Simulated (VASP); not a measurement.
# TiSe2 (P-3m1) in VASP: a series of runs, part 3 of 3

VASP 6.6.1.

### Step 7. Band structure, PBE

The COD entry that gives the cell may itself be a prediction, so a difference from it is no test against experiment.

Contents of POSCAR:

```
TiSe2
1.0
    3.5360000000      0.0000000000      0.0000000000
   -1.7680000000      3.0622658278      0.0000000000
    0.0000000000      0.0000000000      6.0040000000
Se Ti
2 1
Direct
    0.6666666667      0.3333333333      0.7448000000
    0.3333333333      0.6666666667      0.2552000000
    0.0000000000      0.0000000000      0.0000000000
```

Contents of INCAR.step1:

```
SYSTEM = TiSe2
ALGO     = Normal         ! electronic algorithm
EDIFF    = 1E-6           ! SCF threshold, eV
ENCUT    = 550            ! plane-wave cutoff, eV
GGA      = PE             ! functional
ISIF     = 2              ! what is computed and relaxed
ISMEAR   = -1             ! smearing method
LASPH    = .TRUE.         ! aspherical terms in the spheres
LCHARG   = .TRUE.         ! write CHGCAR
LMAXMIX  = 4              ! l up to which the mixer works
LREAL    = .FALSE.        ! projectors in reciprocal space
LWAVE    = .FALSE.        ! write WAVECAR
NBANDS   = 19             ! bands
NELM     = 60             ! most SCF steps
PREC     = Accurate       ! precision mode
SIGMA    = 0.05           ! smearing width, eV
```

Contents of KPOINTS.step1:

```
k-points
0
G
  9 9 5
  0 0 0
```

Contents of INCAR.step2:

```
SYSTEM = TiSe2
ALGO     = Normal         ! electronic algorithm
EDIFF    = 1E-6           ! SCF threshold, eV
ENCUT    = 550            ! plane-wave cutoff, eV
GGA      = PE             ! functional
ICHARG   = 11             ! starting density
ISIF     = 2              ! what is computed and relaxed
ISMEAR   = 0              ! smearing method
LASPH    = .TRUE.         ! aspherical terms in the spheres
LCHARG   = .FALSE.        ! write CHGCAR
LMAXMIX  = 4              ! l up to which the mixer works
LREAL    = .FALSE.        ! projectors in reciprocal space
LWAVE    = .FALSE.        ! write WAVECAR
NBANDS   = 19             ! bands
NELM     = 60             ! most SCF steps
PREC     = Accurate       ! precision mode
SIGMA    = 0.05           ! smearing width, eV
```

Contents of KPOINTS.step2:

```
path GMKGALHA,LM,KH
10
line-mode
reciprocal
 0.0000000000  0.0000000000  0.0000000000  G
 0.5000000000  0.0000000000  0.0000000000  M

 0.5000000000  0.0000000000  0.0000000000  M
 0.3333333333  0.3333333333  0.0000000000  K

 0.3333333333  0.3333333333  0.0000000000  K
 0.0000000000  0.0000000000  0.0000000000  G

 0.0000000000  0.0000000000  0.0000000000  G
 0.0000000000  0.0000000000  0.5000000000  A

 0.0000000000  0.0000000000  0.5000000000  A
 0.5000000000  0.0000000000  0.5000000000  L

 0.5000000000  0.0000000000  0.5000000000  L
 0.3333333333  0.3333333333  0.5000000000  H

 0.3333333333  0.3333333333  0.5000000000  H
 0.0000000000  0.0000000000  0.5000000000  A

 0.5000000000  0.0000000000  0.5000000000  L
 0.5000000000  0.0000000000  0.0000000000  M

 0.3333333333  0.3333333333  0.0000000000  K
 0.3333333333  0.3333333333  0.5000000000  H
```

Potentials or basis: VASP PAW PBE potentials, release 64 (Se_GW, Ti_sv_GW).

The run is started by

```bash
> cat potpaw_PBE.64/Se_GW/POTCAR potpaw_PBE.64/Ti_sv_GW/POTCAR > POTCAR
> cp INCAR.step1 INCAR
> cp KPOINTS.step1 KPOINTS
> mpirun -np 1 vasp_std > vasp.out
> cp INCAR.step2 INCAR
> cp KPOINTS.step2 KPOINTS
> mpirun -np 1 vasp_std > vasp.out
```

OUTCAR:

```text
SYSTEM = TiSe2
   EDIFF = 1E-6
   ENCUT = 550
   GGA = PE
   ICHARG = 11
   ISIF = 2
   ISMEAR = 0
   LASPH = .TRUE.
   LREAL = .FALSE.
   NELM = 60
   PREC = Accurate

 ion  position               nearest neighbor table
   1  0.667  0.333  0.745-   3 2.55   3 2.55   3 2.55
   2  0.333  0.667  0.255-   3 2.55   3 2.55   3 2.55
   3  0.000  0.000  0.000-   1 2.55   2 2.55   1 2.55   2 2.55   1 2.55   2 2.55

  LATTYP: Found a hexagonal cell.
 ALAT       =     3.5360000000
 C/A-ratio  =     1.6979638009

  Lattice vectors:
[... 189 lines left out ...]
      6      -7.7503      2.00000
[... 505 lines left out ...]
      6      -7.4239      2.00000
[... 11 lines left out ...]
     18      11.5351      0.00000
     19      13.5100      0.00000

 [... further k-points ...]
[... 5 lines left out ...]
  --------------------------------------------------------------------------------------
  -------------------------------------------------------------------------------------
  Total        3.8003088      3.8003088      7.5408370     -0.0000000      0.0000000      0.0000000
  in kB       93.6555757     93.6555757    185.8379072     -0.0000000      0.0000000      0.0000000
  external PRESSURE =     124.3830195 kB  Pullay stress =       0.0000000 kB

 VOLUME and BASIS-vectors are now :
 -----------------------------------------------------------------------------
  energy-cutoff  :      550.00
  volume of cell :       65.01
      direct lattice vectors                 reciprocal lattice vectors
     3.536000000  0.000000000  0.000000000     0.282805430  0.163277791  0.000000000
    -1.768000000  3.062265828  0.000000000     0.000000000  0.326555582  0.000000000
     0.000000000  0.000000000  6.004000000     0.000000000  0.000000000  0.166555630

 POSITION                                       TOTAL-FORCE (eV/Angst)
 -----------------------------------------------------------------------------------
      1.76800      1.02076      4.47178        -0.000000     -0.000000     -0.155155
     -0.00000      2.04151      1.53222         0.000000      0.000000      0.155155
      0.00000      0.00000      0.00000         0.000000      0.000000      0.000000
 -----------------------------------------------------------------------------------
    total drift:                                0.000000      0.000000     -0.000000

  FREE ENERGIE OF THE ION-ELECTRON SYSTEM (eV)
  ---------------------------------------------------
  free  energy   TOTEN  =       -19.5539114838 eV

  energy  without entropy=      -19.5494907990  energy(sigma->0) =      -19.55170114
```

It took 2.3 min on 1 thread of Intel Xeon Platinum 8375C at 2.90GHz (Ice Lake), shared host; peak memory 0.29 GiB.

What came out:

| Quantity | Value |
| --- | --- |
| Band gap along the path | none (metal or under the smearing width) |

Levels at the corners of the path, in eV from the Fermi level:
```
point  band 8  band 9  band 10  band 11  band 12  band 13  band 14  band 15  band 16  band 17
    Γ   -2.32   -2.32     0.18     0.46     0.46     0.47     0.47     0.65     3.32     3.32
    M   -3.77   -2.76    -2.71    -2.29    -1.39     0.10     1.35     1.74     3.20     3.64
    M   -3.77   -2.76    -2.71    -2.29    -1.39     0.10     1.35     1.74     3.20     3.64
    K   -3.96   -3.96    -2.58    -2.58    -2.38     1.10     1.63     1.63     2.58     2.58
    K   -3.96   -3.96    -2.58    -2.58    -2.38     1.10     1.63     1.63     2.58     2.58
    Γ   -2.32   -2.32     0.18     0.46     0.46     0.47     0.47     0.65     3.32     3.32
    Γ   -2.32   -2.32     0.18     0.46     0.46     0.47     0.47     0.65     3.32     3.32
    A   -2.58   -2.26    -2.26     0.25     0.25     0.44     0.44     1.22     3.64     3.64
    A   -2.58   -2.26    -2.26     0.25     0.25     0.44     0.44     1.22     3.64     3.64
    L   -4.56   -2.71    -2.50    -1.21    -0.99    -0.16     1.35     1.71     3.10     3.87
    L   -4.56   -2.71    -2.50    -1.21    -0.99    -0.16     1.35     1.71     3.10     3.87
    H   -4.28   -3.81    -3.13    -2.08    -2.08     1.11     1.26     1.26     3.40     3.40
    H   -4.28   -3.81    -3.13    -2.08    -2.08     1.11     1.26     1.26     3.40     3.40
    A   -2.58   -2.26    -2.26     0.25     0.25     0.44     0.44     1.22     3.64     3.64
    L   -4.56   -2.71    -2.50    -1.21    -0.99    -0.16     1.35     1.71     3.10     3.87
    M   -3.77   -2.76    -2.71    -2.29    -1.39     0.10     1.35     1.74     3.20     3.64
    K   -3.96   -3.96    -2.58    -2.58    -2.38     1.10     1.63     1.63     2.58     2.58
    H   -4.28   -3.81    -3.13    -2.08    -2.08     1.11     1.26     1.26     3.40     3.40
```

Caveat: the log is that of the step along the path at fixed density, whose energy, stress, charges and moments have no meaning; this functional lacks dispersion, which binds the layers, so the pressure and a relaxed spacing across them are unreliable.

### Step 8. For comparison

An earlier run on the cell as given: functional PBE; potentials or basis VASP PAW PBE potentials, release 64 (Se, Ti_sv); cutoff 520 eV; k mesh 9 × 9 × 5; occupations fermi-dirac, width 0.05 eV; no spin polarisation.

- Pressure: 1.6 GPa
- Largest force: 0.089 eV/Å
- Band gap on the k mesh: none (metal or under the smearing width)

### Step 9. Summary

```csv
task,level,potentials or basis,k mesh,cutoff (eV),smearing,grid for exact exchange (PRECFOCK),exchange at q = 0,gap on the mesh (eV),pressure (GPa),largest force (eV/Å)
density of states,B3LYP+D2,"VASP PAW PBE potentials, release 64 (Se, Ti_sv)",5 × 5 × 3,520,tetrahedron,Normal,default,0.42,2.8,0.25
electric field gradients,LDA,"VASP PAW LDA potentials, release 64 (Se, Ti_sv)",9 × 9 × 5,520,gaussian 0.05 eV,-,-,none,-4.6,0.25
band structure,PBE,"VASP PAW PBE potentials, release 64 (Se, Ti)",9 × 9 × 5,500,fermi-dirac 0.05 eV,-,-,-,1.0,0.05
band structure,PBE,"VASP PAW PBE potentials, release 64 (Se, Ti_pv)",9 × 9 × 5,520,fermi-dirac 0.05 eV,-,-,-,-,-
band structure,PBE,"VASP PAW PBE potentials, release 64 (Se_GW, Ti_sv_GW)",9 × 9 × 5,600,fermi-dirac 0.05 eV,-,-,-,1.2,0.08
band structure,PBE,"VASP PAW PBE potentials, release 64 (Se_GW, Ti_sv_GW)",9 × 9 × 5,550,fermi-dirac 0.05 eV,-,-,-,-,-
single point,PBE,"VASP PAW PBE potentials, release 64 (Se, Ti_sv)",9 × 9 × 5,520,fermi-dirac 0.05 eV,-,-,none,1.6,0.09
```

Alike in all rows: no spin polarisation; cell as given.

Caveats: this functional lacks dispersion, which binds the layers, so the pressure and a relaxed spacing across them are unreliable (some runs); the PAW data sets were made with another functional, which shifts forces and pressure a little (some runs); an odd mesh through Γ misses points on the zone boundary, where band edges often lie (some runs).

Absolute energies hang on the potentials; compare differences alone.
